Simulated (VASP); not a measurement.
Write the native input for VASP 6.6.1 that does the following.

```yaml
Task: relaxation of cell and atoms
Functional: PBE
Potentials_or_basis: VASP PAW PBE potentials, release 64 (Zn, Si, Cu, Se)
Cutoff: 600 eV
k_mesh: 4 × 4 × 4
Occupations: gaussian, width 0.03 eV
Spin: no spin polarisation
Further_INCAR_settings: ALGO = Normal; EDIFF = 1e-07; IBRION = 2; EDIFFG = -0.005; NSW = 90; ISIF = 3
```

The structure of ZnCu2SiSe4 lies in POSCAR:

```
ZnCu2SiSe4                              
1.0
    7.8412902971      0.0000000000      0.0000000000
    0.0000000000      6.8485405620      0.0000000000
    0.0000000000      0.0000000000      6.5190111867
  Zn              Si              Cu              Se            
     2     2     4     8
Direct
     0.5000000000000000    0.3491514257232976    0.6546790156284024
     0.0000000000000000    0.6508485742767023    0.1546790156284023
     0.5000000000000000    0.6691420195049660    0.1548699473911312
     0.0000000000000000    0.3308579804950341    0.6548699473911311
     0.2520940306744948    0.1736917428417552    0.1645824390097099
     0.7479059693255053    0.1736917428417552    0.1645824390097099
     0.2479059693255053    0.8263082571582450    0.6645824390097098
     0.7520940306744947    0.8263082571582450    0.6645824390097098
     0.5000000000000000    0.3491540925999609    0.0389807025478058
     0.0000000000000000    0.6508459074000392    0.5389807025478058
     0.5000000000000000    0.6828776288802815    0.5127013834786983
     0.0000000000000000    0.3171223711197184    0.0127013834786983
     0.2394951890191769    0.1624351606428378    0.5353515364672649
     0.7605048109808229    0.1624351606428378    0.5353515364672649
     0.2605048109808231    0.8375648393571622    0.0353515364672650
     0.7394951890191771    0.8375648393571622    0.0353515364672650
```

The cell is a database's computed one.

One way to write it, as run:

INCAR

```
PREC = Accurate
ENCUT = 600
EDIFF = 1E-7
ISMEAR = 0
SIGMA = 0.03
LREAL = F
LASPH = T
NELM = 80
ALGO = Normal
ISIF = 3
LWAVE = F
LCHARG = F
GGA = PE
IBRION = 2
NSW = 90
EDIFFG = -0.005
KPAR = 4
```

KPOINTS

```
Automatic mesh
0
Gamma
  4 4 4
```

Potentials or basis: VASP PAW PBE potentials, release 64 (Zn, Si, Cu, Se).

Command:

```console
$ cat potpaw_PBE.64/Zn/POTCAR potpaw_PBE.64/Si/POTCAR potpaw_PBE.64/Cu/POTCAR potpaw_PBE.64/Se/POTCAR > POTCAR
$ mpirun -np 4 vasp_std > vasp.out
```

Results of the run:

| Item | Value |
| --- | --- |
| Relaxed volume | 21.89 Å³/atom |
| Relaxed cell | a = 7.844 Å, b = 6.849 Å, c = 6.520 Å, α = 90.00°, β = 90.00°, γ = 90.00° |
| Space group after relaxing (to 0.05 Å) | Pmn2_1 (No. 31) |
| Energy gained by relaxing | 0.0 meV/atom |
| Ionic steps | 4 |
| Pressure after relaxing | 0.0 GPa |
| Largest force after relaxing | 0.004 eV/Å |
| Band gap on the k mesh | 0.38 eV, direct |

It took 9.5 min on 4 MPI ranks on AMD EPYC 9R45 (Zen 5), on a shared host, peak memory 0.97 GiB a rank.
